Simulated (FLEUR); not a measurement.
# BaO (Fm-3m) in FLEUR: single point with HSE06

Aim: the single point of BaO with HSE06.

Everything below comes from runs of FLEUR MaX-R8.1 (patched build s14). Logs are shortened: lines on timing, memory, paths and dates and some standing lists are left out, and cuts for length are marked.

## (1) Starting point

The structure is cubic, space group Fm-3m (No. 225). Conventional cell: a = 5.500 Å, b = 5.500 Å, c = 5.500 Å, α = 90.00°, β = 90.00°, γ = 90.00°. Ba (site symmetry m-3m) is surrounded by 6 O at 2.75 Å. O (site symmetry m-3m) has 6 Ba at 2.75 Å as nearest neighbours.

## (2) Single point, HSE06

inp.xml

```xml
<?xml version="1.0" encoding="UTF-8" standalone="no"?>
<fleurInput fleurInputVersion="0.39">
   <comment>
      BaO                                                                                                 
   </comment>
   <calculationSetup>
      <cutoffs Kmax="4.1" Gmax="12.7" GmaxXC="12.7" numbands="41"/>
      <scfLoop itmax="30" minDistance="0.0001" maxIterBroyd="15" imix="Anderson" alpha="0.05" precondParam="0.0" spinf="2.0"/>
      <coreElectrons ctail="T" frcor="F" kcrel="0" coretail_lmax="0"/>
      <xcFunctional name="hse" relativisticCorrections="F"/>
      <magnetism jspins="1"/>
      <prodBasis gcutm="3.0" bands="37" tolerance="0.0001" lexp="16" ewaldlambda="3"/>
      <soc l_soc="F" theta="0.0" phi="0.0" spav="F"/>
      <expertModes spex="0" secvar="F"/>
      <geometryOptimization l_f="F" forcealpha="1.0" forcemix="BFGS" epsdisp="0.00001" epsforce="0.00001"/>
      <ldaU l_linMix="F" mixParam="0.05" spinf="1.0"/>
   </calculationSetup>
   <cell>
      <bzIntegration valenceElectrons="26.0" mode="hist" fermiSmearingEnergy="0.00183747">
         <kPointListSelection listName="default-1"/>
         <!-- k-points included here -->
         <xi:include xmlns:xi="http://www.w3.org/2001/XInclude" href="kpts.xml"> </xi:include>
      </bzIntegration>
      <!-- symmetry operations included here -->
      <xi:include xmlns:xi="http://www.w3.org/2001/XInclude" href="sym.xml"> </xi:include>
      <bulkLattice scale="1.0">
         <bravaisMatrix>
            <row-1>    0.0000000000000000     5.1967468426499996     5.1967468426499996</row-1>
            <row-2>    5.1967468426499996     0.0000000000000000     5.1967468426499996</row-2>
            <row-3>    5.1967468426499996     5.1967468426499996     0.0000000000000000</row-3>
         </bravaisMatrix>
      </bulkLattice>
   </cell>
   <atomSpecies>
      <species name="Barium (Ba)" element="Ba" atomicNumber="56">
         <mtSphere radius="2.66" gridPoints="879" logIncrement="0.015"/>
         <atomicCutoffs lmax="10" lnonsphr="10"/>
         <electronConfig flipSpins="F">
            <coreConfig>(1s1/2) (2s1/2) (2p1/2) (2p3/2) (3s1/2) (3p1/2) (3p3/2) (4s1/2) (3d3/2) (3d5/2) (4p1/2) (4p3/2)</coreConfig>
            <valenceConfig>(5s1/2) (4d3/2) (4d5/2) (5p1/2) (5p3/2) (6s1/2)</valenceConfig>
         </electronConfig>
         <energyParameters s="6" p="5" d="4" f="4"/>
         <prodBasis lcutm="4" lcutwf="10" select="4 0 4 2"/>
         <lo type="SCLO" l="0" n="5" eDeriv="0"/>
         <lo type="HELO" l="1" n="6" eDeriv="0"/>
         <lo type="HELO" l="1" n="6" eDeriv="1"/>
         <lo type="HELO" l="2" n="5" eDeriv="0"/>
         <lo type="HELO" l="2" n="5" eDeriv="1"/>
         <lo type="SCLO" l="3" n="4" eDeriv="2"/>
      </species>
      <species name="Oxygen (O)" element="O" atomicNumber="8">
         <mtSphere radius="2.16" gridPoints="715" logIncrement="0.015"/>
         <atomicCutoffs lmax="9" lnonsphr="9"/>
         <electronConfig flipSpins="F">
            <coreConfig>(1s1/2)</coreConfig>
            <valenceConfig>(2s1/2) (2p1/2) (2p3/2)</valenceConfig>
            <stateOccupation state="(2p1/2)" spinUp="0.666667" spinDown="0.666667"/>
            <stateOccupation state="(2p3/2)" spinUp="1.333333" spinDown="1.333333"/>
         </electronConfig>
         <energyParameters s="2" p="2" d="3" f="4"/>
         <prodBasis lcutm="4" lcutwf="9" select="4 0 4 2"/>
         <lo type="SCLO" l="0" n="2" eDeriv="2"/>
         <lo type="SCLO" l="1" n="2" eDeriv="2"/>
         <lo type="SCLO" l="2" n="3" eDeriv="2"/>
      </species>
   </atomSpecies>
   <atomGroups>
      <atomGroup species="Barium (Ba)">
         <relPos label="                   1">.0000000000 .0000000000 .0000000000</relPos>
         <force calculate="T" relaxXYZ="TTT"/>
      </atomGroup>
      <atomGroup species="Oxygen (O)">
         <relPos label="                   2">1.000/2.000 1.000/2.000 1.000/2.000</relPos>
         <force calculate="T" relaxXYZ="TTT"/>
      </atomGroup>
   </atomGroups>
   <output dos="F" band="F" slice="F">
      <checks vchk="F" cdinf="F"/>
      <bandDOS minEnergy="-.5*Htr" maxEnergy="0.5*Htr" sigma="0.015" storeEVData="T"/>
      <vacuumDOS vacdos="F" integ="F" star="F" nstars="0" locx1="0.0" locy1="0.0" locx2="0.0" locy2="0.0" nstm="0" tworkf="0.0"/>
      <unfoldingBand unfoldBand="F" supercellX="1" supercellY="1" supercellZ="1"/>
      <plotting iplot="0" polar="F">
         <plot TwoD="T" vec1="  1.0  0.0  0.0" vec2="  0.0  1.0  0.0" vec3="  0.0  0.0  1.0" zero="  0.0  0.0  0.0" file="plot"/>
      </plotting>
      <chargeDensitySlicing numkpt="0" minEigenval="0.0" maxEigenval="0.0" nnne="0" pallst="F"/>
      <specialOutput eonly="F"/>
      <magneticCircularDichroism mcd="F" energyLo="-10.0" energyUp="0.0"/>
   </output>
  <!-- We include the file relax.xml here to enable relaxations (see documentation) -->
  <xi:include xmlns:xi="http://www.w3.org/2001/XInclude" href="relax.xml"> <xi:fallback/> </xi:include>
</fleurInput>
```

crystal.txt

```
BaO
&input cartesian=F /
0.0000000000  2.7500000000  2.7500000000
2.7500000000  0.0000000000  2.7500000000
2.7500000000  2.7500000000  0.0000000000
1.8897261246
1.0 1.0 1.0

2
56 0.0000000000  0.0000000000  0.0000000000
8 0.5000000000  0.5000000000  0.5000000000

&kpt div1=4 div2=4 div3=4 gamma=T /
```

Potentials or basis: all-electron, FLAPW.

On the command line:

```
> inpgen -f crystal.txt -profile fastHighL; OMP_NUM_THREADS=2 fleur -warn_only
```

The log of the run:

```text
Welcome to FLEUR        (www.flapw.de)
      MaX-Release 8.1          (www.max-centre.eu)
************FLEUR-Warning*****************
Error message: Hybrid calculations should always use HDF5
*****************************************
 bands (prodBasis in inp.xml) is read and not used: the non-local exchange is built in the LAPW basis itself, without a cut in the bands.

 ========== k-point set info ==========
 Selected k-point list: default-1
 k-point list type: mesh
 4 x 4 x 4
 Number of k points: 8

 ------------Calculation Setup---------------------------
 Number of OMP-threads    :            2
 Number of basis functions:          416
 Approximate size of matrices (H+S) per k-point:         0.003 GB
 --------------------------------------------------------
 Iteration:           1  Distance:   20.623842131133685       hyb distance:  -1.0000000000000000
 Iteration:           2  Distance:   16.911922161612527       hyb distance:   20.623842131133685
 Iteration:           3  Distance:   5.7092407619299950       hyb distance:   16.911922161612527
 Iteration:           4  Distance:   9.7256043677141069       hyb distance:   5.7092407619299950
 Iteration:           5  Distance:   1.2438345153282071       hyb distance:   9.7256043677141069
 Iteration:           6  Distance:   1.2859672643550160       hyb distance:   1.2438345153282071
 Iteration:           7  Distance:  0.26491193242787864       hyb distance:   1.2859672643550160
 Iteration:           8  Distance:  0.23703769781131653       hyb distance:  0.26491193242787864
 Iteration:           9  Distance:   2.0841876843619860E-002  hyb distance:  0.23703769781131653
 Iteration:          10  Distance:   1.0421547505006167E-002  hyb distance:   2.0841876843619860E-002
 Iteration:          11  Distance:   8.0943147984599648E-003  hyb distance:   1.0421547505006167E-002
 Iteration:          12  Distance:   2.4601435373688722E-003  hyb distance:   8.0943147984599648E-003
 Iteration:          13  Distance:   3.3630213227507605E-003  hyb distance:   2.4601435373688722E-003
 Iteration:          14  Distance:   7.8658166411845775E-005  hyb distance:   3.3630213227507605E-003
 iterHF =    1
 start of coulomb calculation
 coulomb pw-loop nk: (1/8)
 coulomb pw-loop nk: (2/8)
 coulomb pw-loop nk: (3/8)
 coulomb pw-loop nk: (4/8)
 coulomb pw-loop nk: (5/8)
 coulomb pw-loop nk: (6/8)
 coulomb pw-loop nk: (7/8)
 coulomb pw-loop nk: (8/8)
 kpoint=            1
 calculate new HF matrix
 exchange_valence_hf
 Divergence:   2.4632345512894300
 core exchange calculation
 Screening parameter:   0.11000000000000000
 kpoint=            2
 exchange_valence_hf
 core exchange calculation
 Screening parameter:   0.11000000000000000
 kpoint=            3
 exchange_valence_hf
 core exchange calculation
 Screening parameter:   0.11000000000000000
 kpoint=            4
 exchange_valence_hf
 core exchange calculation
 Screening parameter:   0.11000000000000000
 kpoint=            5
 exchange_valence_hf
 core exchange calculation
 Screening parameter:   0.11000000000000000
 kpoint=            6
 exchange_valence_hf
 core exchange calculation
 Screening parameter:   0.11000000000000000
 kpoint=            7
 exchange_valence_hf
 core exchange calculation
 Screening parameter:   0.11000000000000000
 kpoint=            8
 exchange_valence_hf
 core exchange calculation
 Screening parameter:   0.11000000000000000
 Reset of history
 Iteration:           0  Distance:   1.3045734472243584       hyb distance:   7.8658166411845775E-005
 Iteration:           1  Distance:   1.0597133809621782       hyb distance:   1.3045734472243584
 Iteration:           2  Distance:  0.51607413254319923       hyb distance:   1.0597133809621782
 Iteration:           3  Distance:  0.13737945733774515       hyb distance:  0.51607413254319923
 Iteration:           4  Distance:  0.15389135173441057       hyb distance:  0.13737945733774515
 Iteration:           5  Distance:   4.6582355023163706E-002  hyb distance:  0.15389135173441057
 Iteration:           6  Distance:   9.8074296634200718E-003  hyb distance:   4.6582355023163706E-002
 Iteration:           7  Distance:   8.2497643117218356E-003  hyb distance:   9.8074296634200718E-003
 Iteration:           8  Distance:   1.7776344022816717E-003  hyb distance:   8.2497643117218356E-003
 Iteration:           9  Distance:   8.7469428584907355E-004  hyb distance:   1.7776344022816717E-003
 Iteration:          10  Distance:   1.1457604087445068E-004  hyb distance:   8.7469428584907355E-004
 Iteration:          11  Distance:   1.6446492090529964E-005  hyb distance:   1.1457604087445068E-004
 Iteration:          12  Distance:   8.7857261055020300E-002  hyb distance:   1.6446492090529964E-005
 iterHF =    2
 start of coulomb calculation
 coulomb pw-loop nk: (1/8)
 coulomb pw-loop nk: (2/8)
 coulomb pw-loop nk: (3/8)
 coulomb pw-loop nk: (4/8)
 coulomb pw-loop nk: (5/8)
 coulomb pw-loop nk: (6/8)
 coulomb pw-loop nk: (7/8)
 coulomb pw-loop nk: (8/8)
 kpoint=            1
 calculate new HF matrix
 exchange_valence_hf
 core exchange calculation
 Screening parameter:   0.11000000000000000
 kpoint=            2
 exchange_valence_hf
 core exchange calculation
 Screening parameter:   0.11000000000000000
 kpoint=            3
 exchange_valence_hf
 core exchange calculation
 Screening parameter:   0.11000000000000000
 kpoint=            4
 exchange_valence_hf
 core exchange calculation
 Screening parameter:   0.11000000000000000
 kpoint=            5
 exchange_valence_hf
 core exchange calculation
 Screening parameter:   0.11000000000000000
 kpoint=            6
 exchange_valence_hf
 core exchange calculation
 Screening parameter:   0.11000000000000000
 kpoint=            7
 exchange_valence_hf
 core exchange calculation
 Screening parameter:   0.11000000000000000
 kpoint=            8
 exchange_valence_hf
 core exchange calculation
 Screening parameter:   0.11000000000000000
 Reset of history
 Iteration:           0  Distance:  0.11797028226732620       hyb distance:   8.7857261055020300E-002
 Iteration:           1  Distance:   9.6292301741954037E-002  hyb distance:  0.11797028226732620
 Iteration:           2  Distance:   4.1080586663803972E-002  hyb distance:   9.6292301741954037E-002
 Iteration:           3  Distance:   4.5334361504398507E-003  hyb distance:   4.1080586663803972E-002
 Iteration:           4  Distance:   7.3175997774137186E-003  hyb distance:   4.5334361504398507E-003
 Iteration:           5  Distance:   1.3673129747150351E-003  hyb distance:   7.3175997774137186E-003
 Iteration:           6  Distance:   1.2450624638353464E-004  hyb distance:   1.3673129747150351E-003
 Iteration:           7  Distance:   1.0493122241183850E-004  hyb distance:   1.2450624638353464E-004
 Iteration:           8  Distance:   2.0221896313327458E-005  hyb distance:   1.0493122241183850E-004
 Iteration:           9  Distance:   5.7442421759167986E-003  hyb distance:   2.0221896313327458E-005
 iterHF =    3
 start of coulomb calculation
 coulomb pw-loop nk: (1/8)
 coulomb pw-loop nk: (2/8)
 coulomb pw-loop nk: (3/8)
 coulomb pw-loop nk: (4/8)
 coulomb pw-loop nk: (5/8)
 coulomb pw-loop nk: (6/8)
 coulomb pw-loop nk: (7/8)
 coulomb pw-loop nk: (8/8)
 kpoint=            1
 calculate new HF matrix
 exchange_valence_hf
 core exchange calculation
 Screening parameter:   0.11000000000000000
 kpoint=            2
 exchange_valence_hf
 core exchange calculation
 Screening parameter:   0.11000000000000000
 kpoint=            3
 exchange_valence_hf
 core exchange calculation
 Screening parameter:   0.11000000000000000
 kpoint=            4
[... 85 lines left out ...]
 coulomb pw-loop nk: (8/8)
 kpoint=            1
 calculate new HF matrix
 exchange_valence_hf
 core exchange calculation
 Screening parameter:   0.11000000000000000
 kpoint=            2
 exchange_valence_hf
 core exchange calculation
 Screening parameter:   0.11000000000000000
 kpoint=            3
 exchange_valence_hf
 core exchange calculation
 Screening parameter:   0.11000000000000000
 kpoint=            4
 exchange_valence_hf
 core exchange calculation
 Screening parameter:   0.11000000000000000
 kpoint=            5
 exchange_valence_hf
 core exchange calculation
 Screening parameter:   0.11000000000000000
 kpoint=            6
 exchange_valence_hf
 core exchange calculation
 Screening parameter:   0.11000000000000000
 kpoint=            7
 exchange_valence_hf
 core exchange calculation
 Screening parameter:   0.11000000000000000
 kpoint=            8
 exchange_valence_hf
 core exchange calculation
 Screening parameter:   0.11000000000000000
 Reset of history
 Iteration:           0  Distance:   1.8984753600671963E-004  hyb distance:   1.7177021978901337E-004
 Iteration:           1  Distance:   1.5545601403807905E-004  hyb distance:   1.8984753600671963E-004
 Iteration:           2  Distance:   5.8316360800153889E-005  hyb distance:   1.5545601403807905E-004
 Iteration:           3  Distance:   1.2475134941566501E-005  hyb distance:   5.8316360800153889E-005
 iterHF =    6
 start of coulomb calculation
 coulomb pw-loop nk: (1/8)
 coulomb pw-loop nk: (2/8)
 coulomb pw-loop nk: (3/8)
 coulomb pw-loop nk: (4/8)
 coulomb pw-loop nk: (5/8)
 coulomb pw-loop nk: (6/8)
 coulomb pw-loop nk: (7/8)
 coulomb pw-loop nk: (8/8)
 kpoint=            1
 calculate new HF matrix
 exchange_valence_hf
 core exchange calculation
 Screening parameter:   0.11000000000000000
 kpoint=            2
 exchange_valence_hf
 core exchange calculation
 Screening parameter:   0.11000000000000000
 kpoint=            3
 exchange_valence_hf
 core exchange calculation
 Screening parameter:   0.11000000000000000
 kpoint=            4
 exchange_valence_hf
 core exchange calculation
 Screening parameter:   0.11000000000000000
 kpoint=            5
 exchange_valence_hf
 core exchange calculation
 Screening parameter:   0.11000000000000000
 kpoint=            6
 exchange_valence_hf
 core exchange calculation
 Screening parameter:   0.11000000000000000
 kpoint=            7
 exchange_valence_hf
 core exchange calculation
 Screening parameter:   0.11000000000000000
 kpoint=            8
 exchange_valence_hf
 core exchange calculation
 Screening parameter:   0.11000000000000000
 Reset of history
 Iteration:           0  Distance:   3.9221633961651014E-005  hyb distance:   1.2475134941566501E-005

 ********************************************************************
 Run finished successfully
 Stop message:
   all done
 ********************************************************************
```

Wall time 16 min (2 threads of AMD EPYC, shared host); peak memory 0.19 GiB.

What came out:

* Free energy: -223533.3315 eV
* Band gap on the k mesh: 3.23 eV, direct
* Valence electrons inside the program's atomic spheres: Ba 17.47; O 6.42 (radii Ba 2.66, O 2.16 bohr)

Core levels (eV from the Fermi level):
```tsv
atom	levels
1 Ba	1s1/2 -37221.1, 2s1/2 -5873.3, 2p1/2 -5531.7, 2p3/2 -5150.0, 3s1/2 -1232.6, 3p1/2 -1089.3, 3p3/2 -1015.5, 4s1/2 -234.5, 3d3/2 -764.2, 3d5/2 -748.5, 4p1/2 -182.4, 4p3/2 -167.0
2 O	1s1/2 -502.2
```

Caveat: the k mesh is coarse (spacing up to 0.49 Å⁻¹), so the values aren't converged, least of all with exact exchange; core states are solved in the semilocal potential; spin-orbit coupling is left out, which moves the levels of the heavy elements.
